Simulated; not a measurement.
# CuCl2: the effect of functional

CuCl2:

```xyz
3
Lattice="-2.2397 2.2397 6.8139 2.2397 -2.2397 6.8139 2.2397 2.2397 -6.8139" Properties=species:S:1:pos:R:3 pbc="T T T"
Cu    0.0000    0.0000    0.0000
Cl    2.2397    0.0000    0.0000
Cl    0.0000    2.2397    0.0000
```

Measurements of this composition are mostly on another form, of space group No. 12.

The cell isn't the ideal one: volume scaled by 0.98.

Alike in all runs:

| Property | Result |
| --- | --- |
| Program | unnamed code |
| Task | single point |
| Potentials or basis | all-electron LAPW, scalar-relativistic |
| Cutoff | 290 eV (chosen from the basis error) |
| Basis error allowed | 0.002 eV/atom |
| k mesh | 8 × 8 × 8 |
| Occupations | fermi-dirac, width 0.05 eV |
| Spin | no spin polarisation |

| functional | pressure (GPa) |
| --- | --- |
| LDA | -1.5 |
| PBEsol | ? |
| r2SCAN | 0.2 |

Q: What does the run with functional PBEsol give?

A: Pressure -0.5 GPa.

Caveats: an odd number of electrons without spin polarisation forces a metal; a magnetic or distorted state may lie lower; the run has no spin polarisation.

Wall time of the runs with 3 atoms in the input: LDA single point, 37 s; PBEsol single point, 39 s; r2SCAN single point, 51 s. They ran on 2 threads of AMD EPYC 7R43 (Zen 3). Each time covers all that its run computed. The hosts were shared, and the program was a development build.
